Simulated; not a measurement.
Computed properties of YSi2Ir2

```
Y Si Ir
1.0
    -2.02500    2.02500    4.95250
     2.02500   -2.02500    4.95250
     2.02500    2.02500   -4.95250
Y Si Ir
1 2 2
Direct
  0.00000 0.00000 0.00000
  0.37500 0.37500 0.00000
  0.62500 0.62500 0.00000
  0.75000 0.25000 0.50000
  0.25000 0.75000 0.50000
```

Atom numbers follow the list: Y1, Si2, Si3, Ir4, Ir5.

Conventional cell: a = 4.050 Å, b = 4.050 Å, c = 9.905 Å, α = 90.00°, β = 90.00°, γ = 90.00°. Around Y (atom 1) lie 8 Si at 3.12 Å and 8 Ir at 3.20 Å. Around Si (atom 2) lie 4 Ir at 2.37 Å and 1 Si at 2.48 Å. Around Ir (atom 4) lie 4 Si at 2.37 Å.

The geometry is COD entry 1538248, unchecked; take it as a test cell. It differs from other determinations.

Spin polarisation is left out, and whether a magnetic state lies lower isn't shown here.

No spin–orbit coupling, which matters for the heavy atoms here.

Levels of theory: DFT, PBE, all-electron LAPW, scalar-relativistic; DFT, PBE, PAW with the program's default frozen-core files, scalar-relativistic.

For LAPW: a Γ-centred 7×7×10 k mesh, Fermi–Dirac smearing of 0.08 eV, basis error target 1 meV/atom, no spin polarisation; this mesh doesn't keep the crystal's whole symmetry, which leaves small spurious terms. PAW takes a cutoff of 420 eV at this cell. The runs share mesh, smearing and spin set-up. Values come from LAPW unless marked.

```
Bader charges (from the PAW run) : Y1 +1.70, Si2 +0.76, Ir4 -1.61 e
Volume per atom                  : 16.25 Å³
```

Problem. Give the computed value. Löwdin charges (with 0.53 e of the cell spilling out of the atomic basis, so their sizes and signs hang on that basis).

Solution. Y1 0.30, Si2 -0.19, Ir4 0.30 e.

Problem. Band gap: what does the calculation give?

Solution. none: with an odd electron count and no spin polarisation the bands can't all be full, a metal in this set-up (spin order or a larger cell could open a gap).

Problem. Predict this quantity. Density of states at the Fermi level (0.2 eV bin).

Solution. 1.93 states/eV per cell.

Problem. Stress xx, yy, zz (compression positive): what does the calculation give?

Solution. 6.06, 6.06, 5.63 GPa.

Problem. Pressure at this cell: what does the calculation give?

Solution. 5.91 GPa.

Problem. Largest force: what does the calculation give?

Solution. 0.02038 Ha/bohr on Si2.

Of two timed runs behind this (inputs of 5 atoms), the shorter took 34 s of wall time and the longer 3.6 min, on 2 threads (processor not recorded). The program was a development build.
